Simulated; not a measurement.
**TaSe2 (P6_3/mmc): magnetic orders compared**

Aim: at the geometry relaxed with parallel moments, start TaSe2 (P6_3/mmc) in several magnetic orders and compare their energies.

Program: an electronic-structure code. Level of theory: DFT PBE, scalar-relativistic, plane waves, PAW. These are calculated values, not measurements.

The runs add the D3(BJ) dispersion term to the functional named.

**What is known from experiment.**

For the 2H polytype (P6₃/mmc), reference works give a = 3.437 Å with c = 12.72 Å [4], and a = 3.436 Å [5]. These compiled values are a guide to the cell, not a fine test. The 4Hb polytype, with a = 3.4575 Å and c = 25.143 Å [4], has mixed coordination and is a different structure. On cooling, bulk 2H crystals develop an incommensurate charge-density wave. A power-law fit to the x-ray superlattice intensity puts its onset at 121.3 ± 0.2 K [2, 3]. Resistivity on a sample from the same growth batch gives 121.7 ± 0.5 K [3], and a report from the 1970s, quoted in [2], gives 122.3 K. The 112 ± 1 K found on a vapour-grown crystal is the temperature of a resistivity peak [1]; it is low beside the usual onset near 122 K, perhaps because such a peak need not mark the start of long-range order. With further cooling the wave vector moves to the commensurate value (1/3,0,0) [2, 3].

Inelastic x-ray scattering shows the longitudinal acoustic phonon at the ordering wave vector softening fully above the transition. The softening temperature, 128.7 ± 0.3 K, is extrapolated from a power-law fit to mode energies at 130 K and higher [2, 3], and is distinct from the onset of long-range order. A static, harmonic calculation on the undistorted cell should give an imaginary frequency for this mode, because the low-temperature crystal is distorted. Superconductivity at ambient pressure appears only at 0.14 K [1] or about 0.1 K [3], both quoted from earlier work; the maximum under pressure, also quoted, is 8.2 K at about 23 GPa [3]. Static ⁷⁷Se NMR at 9.4 T on TaSe₂ powder gives a shift anisotropy of about 2000 ppm, a rounded figure given jointly for NbSe₂ and TaSe₂ [6]. It includes hyperfine or Knight contributions, so a calculated chemical shielding alone is not its counterpart.

Sources

[1] "Superconducting Order from Disorder in 2H-TaSe$_{2-x}$S$_{x}$ (0$\leq$x$\leq$2)" (2016, arXiv:1608.06275)
[2] "Precursor phase with full phonon softening above the charge-density-wave phase transition in $2H$-TaSe$_2$" (2022, arXiv:2207.11298)
[3] "Precursor region with full phonon softening above the charge-density-wave phase transition in 2H-TaSe2" (2023, doi:10.1038/s41467-023-43094-5)
[4] a printed reference work, on structural data of layered transition metal dichalcogenides
[5] a printed reference work, on electronic structure of trigonal prismatic layered dichalcogenides
[6] "Unprecedented generation of 3D heterostructures by mechanochemical disassembly and re-ordering of incommensurate metal chalcogenides" (2020, doi:10.1038/s41467-020-16672-0)

This is context; the session makes no direct comparison.

## (1) Starting point

The structure is hexagonal, space group P6_3/mmc (No. 194). The conventional cell has a = 3.423 Å, b = 3.423 Å, c = 12.332 Å, α = 90.00°, β = 90.00°, γ = 120.00°. Ta (site symmetry -6m2) is surrounded by 6 Se at 2.59 Å. Around Se (site symmetry 3m) lie 3 Ta at 2.59 Å.

Coordinates:

```cif
data_structure
_symmetry_space_group_name_H-M 'P 1'
_symmetry_Int_Tables_number 1
_cell_length_a 3.4233
_cell_length_b 3.4233
_cell_length_c 12.3324
_cell_angle_alpha 90.000
_cell_angle_beta 90.000
_cell_angle_gamma 120.000
_cell_volume 125.16
loop_
_atom_site_label
_atom_site_type_symbol
_atom_site_fract_x
_atom_site_fract_y
_atom_site_fract_z
_atom_site_occupancy
Ta1 Ta 0.00000 0.00000 0.25000 1
Ta2 Ta 0.00000 0.00000 0.75000 1
Se1 Se 0.33333 0.66667 0.38617 1
Se2 Se 0.66667 0.33333 0.88617 1
Se3 Se 0.66667 0.33333 0.61383 1
Se4 Se 0.33333 0.66667 0.11383 1
```

An earlier run at PBE left this cell at 20.860 Å³/atom and 0.00 GPa (10×10×4 mesh).

## (2) Antiferromagnetic, in the cell as typed

Input file input.yaml:

```yaml
crystal:
  lattice:
    - [3.4233259537, 0.0, 0.0]
    - [-1.7116629769, 2.9646872413, 0.0]
    - [0.0, 0.0, 12.3323572171]
  atoms:
    - { symbol: Ta, position: [0.0, 0.0, 0.25], spin: 1.0 }
    - { symbol: Ta, position: [0.0, 0.0, 0.75], spin: -1.0 }
    - { symbol: Se, position: [0.3333333333, 0.6666666667, 0.3861682536] }
    - { symbol: Se, position: [0.6666666667, 0.3333333333, 0.8861682536] }
    - { symbol: Se, position: [0.6666666667, 0.3333333333, 0.6138317464] }
    - { symbol: Se, position: [0.3333333333, 0.6666666667, 0.1138317464] }
basis:
  ecutwfc: 420
  ecutrho_ratio: 4
kpoints:
  mp_grid: { grid: [10, 10, 4] }
hamiltonian:
  xc: pbe
  dispersion: d3bj
scf:
  occupations: { method: gaussian, width: 0.05 }
  lower_state_search: "off"
output:
  forces: true
  stress: true
  eigenvalues: true
  populations: true
magnetization:
  spin_polarized: true
```

Started as:

```sh
$ dft run input.yaml --threads 4 --pin off --max-ram 10240MiB --backend cpu --events-out ev --progress --plain --runs-dir out
```

Standard output, shortened:

```text
Warning: RAYON_NUM_THREADS=4 ignored (pool sized by the plan → 4); use --threads N
[...]
Pseudopotentials: kind: paw
Pseudopotential: Ta, paw, valence charge 13, recommended cutoff 420 eV (normal), Ta.paw
Pseudopotential: Se, paw, valence charge 16, recommended cutoff 420 eV (normal), Se.paw
Functional definition: PBE
[...]
Crystal: 6 atoms, lattice volume = 125.162 Å³
Basis set: ecut = 420 eV, 2441 PW (Γ), exchange–correlation on 48×48×180 points (8 copies of the dense FFT grid, shifted against one another)
Bands: 56, of which v1, the nominal top of the filled ones, is band 45 counted from 1 (44 counted from 0)
Symmetry: 12 space group operations
Space group: P-6m2 (ITA 187), of the structure as read, at distance tolerance 5.0e-5 Å
Magnetic group: BNS 194.267 (UNI 1497), of the structure as read, at distance tolerance 5.0e-5 Å
k-points: 42 of 400 (time reversal used)
[...]
Starting moments: Σ|m| = 2 μB on 2 of 6 sites
Starting magnetic order: antiferromagnet; an inversion exchanges its spin sublattices: spin-degenerate at every k-point
[...]
SCF iter   1: F=—  HF=-41752.389900 eV  |F-HF|=—  |Δ(HF+E_count)|=         —  Δρ=4.08e-2 (↑4.08e-2 ↓4.08e-2)  dr2=2.87e1  dr2_m=4.66e-1  M=0.000 μB ∫|m|=0.691 μB  β_m=0.30  ethr=3.10e-3  ⟨swp⟩=5.9  Hψ=16818  notcnv=0  defer=77
[...]
spin=Collinear: Kerker preconditioning applied to the charge; magnetization (m = ρ↑ − ρ↓) channel mixes plain (no charge-response kernel on spin).
[...]
spin=Collinear: Resta preconditioning applied to the charge; magnetization (m = ρ↑ − ρ↓) channel mixes plain (no charge-response kernel on spin).
[...]
WARN: the starting moments were not kept: the SCF closed with an absolute magnetisation of 9.0e-5 μB, where they sum to 2 μB in size (2 sites). That is at most 0.1 of that sum. Measured as dr2_m measures the in/out step, that magnetisation stands 5.4e-10 eV from none, at or under the [...]
SCF converged after 20 iterations
Magnetization: 0.0001 μB (45.0000 up, 45.0000 down)
Absolute magnetization: 0.0001 μB (∫|ρ↑−ρ↓|, with the PAW one-centre terms)
Spin contamination: 0.0000 ħ² per cell (⟨S²⟩ above its minimum at these occupations)
Per-site moments (μB) at R_I (Å): [(2.3361746753763127e-5, 1.0698275747615373), (1.9976988177401695e-5, 1.0698275747615367), (1.119609659213918e-6, 1.0698275747615373), (4.832251319565182e-7, 1.0698275747615367), (4.832251318867687e-7, 1.0698275747615371), (1.1196096595389982e-6, [...]
Free energy (F): -41748.364709 eV
[...]
E sigma→0 (E₀):  -41748.361737 eV
Entropy (-TS):   -0.005943 eV (-0.991 meV/atom)
Fermi energy:    12.071472 eV
[...]
--- Forces (eV/Å), atoms counted from 1 ---
  atom   1  Ta     0.00000000     0.00000000     0.00000000
  atom   2  Ta     0.00000000    -0.00000000    -0.00000000
  atom   3  Se     0.00000000     0.00000000     0.00138886
  atom   4  Se    -0.00000000    -0.00000000     0.00139686
  atom   5  Se     0.00000000    -0.00000000    -0.00139686
  atom   6  Se     0.00000000     0.00000000    -0.00138886
[...]
--- Stress (GPa, compression-positive) ---
       -0.015331       0.000000       0.000000
        0.000000      -0.015331      -0.000000
        0.000000      -0.000000       0.035506
  P = ⅓ Tr σ = 0.0016 GPa (0.016 kbar)
--- Band table (eV; the first three rows and the last of 84) ---
[...]
--- Löwdin populations: 6 sites ---
  site symbol       q [e]    m [muB]
     0     Ta     12.5250     0.0000
     1     Ta     12.5250     0.0000
     2     Se     16.1458     0.0000
     3     Se     16.1458    -0.0000
     4     Se     16.1458    -0.0000
     5     Se     16.1458     0.0000
  spilling = 0.004077 (of n_electrons = 90.000000)
```

Run time: 55 s. Hardware: 4 threads of AMD EPYC (Zen 3), shared host; peak memory 0.77 GiB.

Result: volume 20.860 Å³/atom, pressure 0.00 GPa, no gap, no moment left.

In this order, neighbours among magnetic atoms: 6 of 6 parallel, 6 of 8 parallel (shell by shell, nearest first).

## (3) Ferromagnetic, larger cell

Input file input.yaml:

```yaml
crystal:
  lattice:
    - [3.4233259537, 0.0, 0.0]
    - [-1.7116629769, 2.9646872413, 0.0]
    - [0.0, 0.0, 24.6647144341]
  atoms:
    - { symbol: Ta, position: [0.0, 0.0, 0.125], spin: 1.0 }
    - { symbol: Ta, position: [0.0, 0.0, 0.375], spin: 1.0 }
    - { symbol: Se, position: [0.3333333333, 0.6666666667, 0.1930841268] }
    - { symbol: Se, position: [0.6666666667, 0.3333333333, 0.4430841268] }
    - { symbol: Se, position: [0.6666666667, 0.3333333333, 0.3069158732] }
    - { symbol: Se, position: [0.3333333333, 0.6666666667, 0.0569158732] }
    - { symbol: Ta, position: [0.0, 0.0, 0.625], spin: 1.0 }
    - { symbol: Ta, position: [0.0, 0.0, 0.875], spin: 1.0 }
    - { symbol: Se, position: [0.3333333333, 0.6666666667, 0.6930841268] }
    - { symbol: Se, position: [0.6666666667, 0.3333333333, 0.9430841268] }
    - { symbol: Se, position: [0.6666666667, 0.3333333333, 0.8069158732] }
    - { symbol: Se, position: [0.3333333333, 0.6666666667, 0.5569158732] }
basis:
  ecutwfc: 420
  ecutrho_ratio: 4
kpoints:
  mp_grid: { grid: [8, 8, 1] }
hamiltonian:
  xc: pbe
  dispersion: d3bj
scf:
  occupations: { method: gaussian, width: 0.05 }
  lower_state_search: "off"
output:
  forces: true
  stress: true
  eigenvalues: true
  populations: true
magnetization:
  spin_polarized: true
```

Started as:

```sh
$ dft run input.yaml --threads 4 --pin off --max-ram 10240MiB --backend cpu --events-out ev --progress --plain --runs-dir out
```

Standard output, shortened:

```text
Warning: RAYON_NUM_THREADS=4 ignored (pool sized by the plan → 4); use --threads N
[...]
[... 4 set-up lines as earlier in the session ...]
[...]
Crystal: 12 atoms, lattice volume = 250.324 Å³
Basis set: ecut = 420 eV, 4871 PW (Γ), exchange–correlation on 48×48×360 points (8 copies of the dense FFT grid, shifted against one another)
Bands: 111, of which v1, the nominal top of the filled ones, is band 90 counted from 1 (89 counted from 0)
Symmetry: 48 space group operations
Space group: P63/mmc (ITA 194), of the structure as read, at distance tolerance 6.3e-5 Å
Magnetic group: BNS 194.263 (UNI 1493), of the structure as read, at distance tolerance 6.3e-5 Å
k-points: 10 of 64
[...]
Starting moments: Σ|m| = 4 μB on 4 of 12 sites
[...]
WARN: the starting moments were not kept: the SCF closed with an absolute magnetisation of 1.5e-5 μB, where they sum to 4 μB in size (4 sites). That is at most 0.1 of that sum. Measured as dr2_m measures the in/out step, that magnetisation stands 6.8e-12 eV from none, at or under the [...]
  atom   2  Ta     0.00000000     0.00000000     0.00000000
  atom   3  Se     0.00000000     0.00000000     0.00827098
  atom   4  Se    -0.00000000    -0.00000000     0.00827098
  atom   5  Se     0.00000000    -0.00000000    -0.00827098
  atom   6  Se     0.00000000     0.00000000    -0.00827098
  atom   7  Ta    -0.00000000    -0.00000000     0.00000000
  atom   8  Ta     0.00000000     0.00000000     0.00000000
[...]
--- Stress (GPa, compression-positive) ---
        0.025056      -0.000000      -0.000000
       -0.000000       0.025056       0.000000
       -0.000000       0.000000       0.346247
  P = ⅓ Tr σ = 0.1321 GPa (1.321 kbar)
--- Band table (eV; the first three rows and the last of 20) ---
[...]
--- Löwdin populations: 12 sites ---
  site symbol       q [e]    m [muB]
     0     Ta     12.5216    -0.0000
     1     Ta     12.5216    -0.0000
     2     Se     16.1472    -0.0000
     3     Se     16.1472    -0.0000
     4     Se     16.1472    -0.0000
     5     Se     16.1472    -0.0000
     6     Ta     12.5216    -0.0000
     7     Ta     12.5216    -0.0000
     8     Se     16.1472    -0.0000
     9     Se     16.1472    -0.0000
    10     Se     16.1472    -0.0000
    11     Se     16.1472    -0.0000
  spilling = 0.004088 (of n_electrons = 180.000000)
```

It took 31 s on 4 threads of AMD EPYC (Zen 3), shared host; peak memory 1.1 GiB.

This gives: volume 20.860 Å³/atom, pressure 0.13 GPa, a metal on this mesh, no moment left.

[end of part 1 of 2]
